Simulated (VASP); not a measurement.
The system is NbInS2.

```xyz
4
Lattice="3.3389 0.0000 0.0000 -1.6694 2.8915 0.0000 0.0000 0.0000 8.7456" Properties=species:S:1:pos:R:3 pbc="T T T"
In    0.0000    1.9277    0.0000
Nb    1.6694    0.9638    4.3728
S     0.0000    1.9277    2.8078
S     0.0000    1.9277    5.9378
```

The cell comes from a database or a generator and needn't be the stable form of this composition.

- Program: VASP 6.6.1
- Task: single point
- Functional: PBE
- Potentials or basis: VASP PAW PBE potentials, release 64 (In_d, Nb_sv, S)
- Cutoff: 520 eV
- k mesh: 9 × 9 × 3
- Occupations: fermi-dirac, width 0.05 eV
- Spin: no spin polarisation

On this cell: pressure 0.0 GPa; largest force 0.183 eV/Å; band gap on the k mesh none (metal or under the smearing width).

The same run follows on a disturbed copy (atoms moved at random, drawn with an rms of 0.05 Å):

```
In Nb S
1.0
     3.33886    0.00000    0.00000
    -1.66943    2.89154    0.00000
     0.00000    0.00000    8.74561
In Nb S
1 1 2
Direct
  0.35295 0.69014 0.99275
  0.67924 0.33278 0.50542
  0.33773 0.65610 0.32505
  0.32485 0.67798 0.67597
```

Task: What does the disturbed cell give?

Result: The energy (extrapolated to zero smearing) moves by +18.3 meV/atom; pressure 1.8 GPa; largest force 1.412 eV/Å; band gap on the k mesh none (metal or under the smearing width).

Forces in eV/Å, atoms in the order of the input:
```
In  -0.001 -0.005  0.199
Nb  -0.850  0.059 -1.125
S    0.124  0.179  0.130
S    0.727 -0.233  0.796
```

Stress tensor (GPa, compression positive):
```
 1.12  0.99  1.65
 0.99  1.41 -1.16
 1.65 -1.16  2.79
```

Run times: of two timed runs behind this (PBE single point; inputs of 4 atoms), the shorter took 57 s of wall time and the longer 3.6 min, on one MPI rank of Intel Xeon 6975P-C (Granite Rapids). Launch command: `mpirun -np 1 vasp_std > vasp.out`. The hosts were shared, so the times are rough.
